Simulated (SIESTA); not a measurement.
Runs of SIESTA 5.4.2 on AlAs. Symmetry: F-43m, No. 216, cubic system. The conventional cell has a = 5.661 Å, b = 5.661 Å, c = 5.661 Å, α = 90.00°, β = 90.00°, γ = 90.00°. As (site symmetry -43m) is surrounded by 4 Al at 2.45 Å. Around Al (site symmetry -43m) lie 4 As at 2.45 Å. 

| task | level | potentials or basis | cell | k mesh | force tolerance | hamiltonian tolerance | density-matrix tolerance | optimiser | stress tolerance (GPa) | energy shift | gap on the mesh (eV) | pressure (GPa) |
| --- | --- | --- | --- | --- | --- | --- | --- | --- | --- | --- | --- | --- |
| band structure | vdW-DF-cx | PseudoDojo 0.4 standard (PBE files), DZP (energy shift 0.002 Ry; radii capped at 9.5 bohr) | as given | 8 × 8 × 8 | - | - | - | - | - | 0.002 Ry | 1.63 | 2.8 |
| band structure | PBE | PseudoDojo 0.4 standard (PBE files), DZP (energy shift 0.005 Ry) | as given | 8 × 8 × 8 | - | - | - | - | - | 0.005 Ry | 1.62 | 3.0 |
| relaxation of cell and atoms | LDA | PseudoDojo 0.4 standard (LDA files), DZP (energy shift 0.002 Ry; radii capped at 9.5 bohr) | relaxed | 6 × 6 × 6 | 0.01 eV/Å | - | - | Broyden | 0.05 | 0.002 Ry | (a) | 0.0 |
| relaxation of cell and atoms | PBEsol | PseudoDojo 0.4 standard (PBEsol files), DZP (energy shift 0.002 Ry; radii capped at 9.5 bohr) | relaxed | 6 × 6 × 6 | 0.01 eV/Å | - | - | Broyden | 0.05 | 0.002 Ry | (b) | 0.0 |

Alike in all rows: no spin polarisation; smearing fermi-dirac 0.05 eV; grid cutoff 500 Ry.

Question: Fill in the values left out.

Answer: (a) 1.54; (b) 1.55.

Caveats: semicore shells carry a single zeta, which can move pressures by several GPa and volumes by a few percent; the basis of atomic orbitals isn't converged, which shifts pressures, moduli and gaps; the potentials were made for another functional, which shifts forces and pressure (some runs); the relaxation stopped at its first step, so nothing moved (some runs).

A k mesh can miss the band edges, and the runs leave out spin-orbit coupling on As.

Wall time of the runs with 2 atoms in the input: PBE band structure, 29 s; LDA cell relaxation, 36 s; vdW-DF-cx band structure, 58 s; PBEsol cell relaxation, 1.7 min. They ran on one thread of Arm Neoverse V1. Launch command of the longest: `siesta < AlAs.fdf > AlAs.out 2>&1`. The times give a sense of scale, and aren't a controlled comparison. The hosts were shared with other jobs, which can slow a run.
